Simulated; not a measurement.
A 12-atom cell of ZrP2 started from a crystallographic database was relaxed with 4 functionals, cell and atoms free, the symmetry of the start kept (meshes: PBE 4×6×4, r2SCAN 4×6×4, PBEsol 4×6×4, LDA 4×6×4). (Simulation; spin polarisation is off.)

The LDA result:
```cif
data_structure
_symmetry_space_group_name_H-M 'Pnma'
_symmetry_Int_Tables_number 62
_cell_length_a 6.3892
_cell_length_b 3.4521
_cell_length_c 8.6806
_cell_angle_alpha 90.000
_cell_angle_beta 90.000
_cell_angle_gamma 90.000
_cell_volume 191.46
loop_
_atom_site_label
_atom_site_type_symbol
_atom_site_symmetry_multiplicity
_atom_site_Wyckoff_symbol
_atom_site_fract_x
_atom_site_fract_y
_atom_site_fract_z
_atom_site_occupancy
Zr1 Zr 4 c 0.27719 0.25000 0.16379 1
P1 P 4 c 0.90406 0.25000 0.64227 1
P2 P 4 c 0.88758 0.25000 0.04002 1
```

The symmetry is Pnma (No. 62, orthorhombic); conventional cell a = 6.389 Å, b = 3.452 Å, c = 8.681 Å, 15.96 Å³ an atom. Zr is surrounded by 9 P at 2.67–2.78 Å; P is surrounded by 5 Zr at 2.67–2.78 Å and 2 P at 2.69 Å; P is surrounded by 4 P at 2.35–2.69 Å and 4 Zr at 2.67–2.71 Å.

(1) How does the cell change with r2SCAN?

(2) What lattice does PBEsol give?

(3) Held at the r2SCAN cell, what mean stress do LDA and PBE find, and does its sign point to their own minimum?

(4) How do the relaxed cells compare with measured ones?

The cell is metallic with PBE, r2SCAN, PBEsol, LDA, and these meshes limit the relaxed cells of a metal.

Results:

(1) a = 6.518 Å, b = 3.530 Å, c = 8.791 Å; the volume differs by +5.7 % from LDA's. Zr has 9 P at 2.71–2.82 Å; P has 5 Zr at 2.71–2.82 Å and 2 P at 2.77 Å; P has 4 P at 2.36–2.77 Å and 4 Zr at 2.72–2.76 Å.

(2) a = 6.422 Å, b = 3.472 Å, c = 8.730 Å; the volume differs by +1.7 % from LDA's. Around Zr lie 9 P at 2.68–2.79 Å; around P lie 5 Zr at 2.69–2.79 Å and 2 P at 2.70 Å; around P lie 4 P at 2.36–2.70 Å and 4 Zr at 2.68–2.73 Å.

(3) Yes. LDA -6.84 GPa, and its relaxed volume is -5.4 % from r2SCAN's; PBE -0.20 GPa, and its relaxed volume is -0.3 % from r2SCAN's. Compression counts positive, so a positive stress asks for a larger cell.

(4)
Comparison with experiment:
- Lattice constant a, measured 6.4933 Å: PBE 6.503 (+0.1 %), r2SCAN 6.518 (+0.4 %), PBEsol 6.422 (-1.1 %), LDA 6.389 (-1.6 %). Source: 6.4933 ± 0.0002 Å (a, Pnma setting; powder XRD; “Extremely large magnetoresistance from electron-hole compensation in the nodal loop semimetal ZrP2”, 2021, arxiv:2103.13515).
- Lattice constant b, measured 3.512 Å: PBE 3.522 (+0.3 %), r2SCAN 3.530 (+0.5 %), PBEsol 3.472 (-1.1 %), LDA 3.452 (-1.7 %). Source: 3.512 ± 0.0001 Å (b, Pnma setting; powder XRD; “Extremely large magnetoresistance from electron-hole compensation in the nodal loop semimetal ZrP2”, 2021, arxiv:2103.13515).
- Lattice constant c, measured 8.7431 Å: PBE 8.804 (+0.7 %), r2SCAN 8.791 (+0.6 %), PBEsol 8.730 (-0.1 %), LDA 8.681 (-0.7 %). Source: 8.7431 ± 0.0003 Å (c, Pnma setting; powder XRD; “Extremely large magnetoresistance from electron-hole compensation in the nodal loop semimetal ZrP2”, 2021, arxiv:2103.13515).
The calculated lattice is static; the measured one holds thermal expansion and zero-point motion. Reports marked as nanostructured, strained, doped, implanted or mixed samples, and transport gaps, were set aside.

Wall time of the runs with 12 atoms in the input: LDA single point, 9.9 s; PBE band structure, 18 s; LDA relaxation, 39 s; PBE relaxation, 42 s; PBEsol relaxation, 45 s; r2SCAN relaxation, 74 s. They ran on 4 threads of Intel Xeon Platinum 8259CL (Skylake/Cascade Lake). Launch command: `dft run input.yaml --threads 4 --pin off --max-ram 7372MiB --backend cpu --events-out ev --progress --plain --runs-dir out`. The times give a sense of scale, and aren't a controlled comparison. The hosts were shared, and the program was a development build.
